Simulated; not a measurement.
What settings do to one calculation: La started on an In site in spinel MgIn2S4, 14 atoms, charge 0

unnamed code (PAW, plane waves), atoms fixed. The base input:

```yaml
crystal:
  lattice:
    - [0.000000, 5.379262, 5.379262]
    - [5.379262, 0.000000, 5.379262]
    - [5.379262, 5.379262, 0.000000]
  atoms:
    - { symbol: Mg, position: [0.128257, 0.120658, 0.127565] }
    - { symbol: Mg, position: [0.870164, 0.884753, 0.866833] }
    - { symbol: La, position: [0.510138, 0.497982, 0.509090] }
    - { symbol: In, position: [0.497279, 0.498136, 0.998977] }
    - { symbol: In, position: [0.501623, 0.994176, 0.505209] }
    - { symbol: In, position: [0.003312, 0.501365, 0.497964] }
    - { symbol: S, position: [0.257949, 0.247584, 0.265018] }
    - { symbol: S, position: [0.252821, 0.258098, 0.716673] }
    - { symbol: S, position: [0.250886, 0.737121, 0.256952] }
    - { symbol: S, position: [0.731305, 0.260405, 0.256841] }
    - { symbol: S, position: [0.732857, 0.751426, 0.265613] }
    - { symbol: S, position: [0.740128, 0.745439, 0.736288] }
    - { symbol: S, position: [0.737866, 0.265234, 0.749181] }
    - { symbol: S, position: [0.274486, 0.738322, 0.740497] }
kpoints:
  mp_grid: { grid: [2, 2, 2], shift: [0.5, 0.5, 0.5] }
hamiltonian:
  xc: pbesol
scf:
  occupations: { method: fermi_dirac, width: 0.01 }
output:
  forces: true
  eigenvalues: true
  stress: true
  populations: true
```

Command:

```sh
dft run in.yaml --threads 8 --pin off --max-ram 13300MiB --runs-dir r --events-out ev --progress --plain
```

It converged in 7 iterations and 1 s of wall time on 8 threads of an EPYC 9R45 processor, on a host shared with other runs; peak host memory 0.89 GiB; largest force component 3.06 eV/Å, pressure 6.56 GPa. The cutoff was the default, 420 eV. The base isn't a converged reference: it has few k points, and its atoms are unrelaxed. Each run below changes the keys shown and caps the iterations.

| run | changed | ending | iterations | free energy less the base (meV per atom) | rms change of forces (eV/Å) | change of pressure (GPa) | wall time (s, shared host) |
| --- | --- | --- | --- | --- | --- | --- | --- |
| 1 | dispersion rvv10, max_iter 60 | refused | – | – | – | – | – |
| 2 | width 2.0 eV, max_iter 50 | converged | 10 | -2397.7 | 0.585 | 13.12 | 2 CPU |
| 3 | initial_magnetization 1, n_extra_bands 1, max_iter 90, k points a 2×2×1 mesh centred on Γ | converged | 12 | 102.9 | 0.204 | 0.70 | 1.2 CPU |
| 4 | mixing algorithm broyden, occupations cold, max_iter 100 | converged | 8 | 0.0 | 0.000 | 0.00 | 0.8 CPU |
| 5 | mixing algorithm anderson, max_iter 50 | converged | 8 | 0.0 | 0.000 | 0.00 | 0.8 CPU |
| 6 | initial_magnetization 4, max_iter 70, k points the single k point (½, ½, ½) | converged | 11 | 40.4 | 0.455 | 0.83 | 0.9 CPU |
| 7 | xc_grid 2 (2 is the default), accuracy high, max_iter 70 | converged | 10 | 0.0 | 0.000 | 0.00 | 1 CPU |
| 8 | mixing algorithm broyden, xc_grid 3 (2 is the default), max_iter 80 | converged | 8 | 0.0 | 0.000 | 0.00 | 1.3 CPU |

**Question.** Which changes leave the result alone, and which of the same physical model moves the forces most?

**Answer.** The forces move by under 0.002 eV/Å in runs 4, 5, 7, 8. Run 2 (width 2.0 eV, max_iter 50) moves them most among the runs with the same functional, charge and dispersion term, by 0.585 eV/Å.

**Question.** Why did some runs give no result?

**Answer.** - run 1: inconsistent input (hamiltonian.dispersion, hamiltonian.xc): `dispersion: rvv10` has no transferable b for PBE exchange — Sabatini et al. (2013) fitted b=6.3 to rPW86, and the PBE refits of Peng & Perdew (2017) are task-dependent (b=6.6 S22 / b=10.0 layered). …
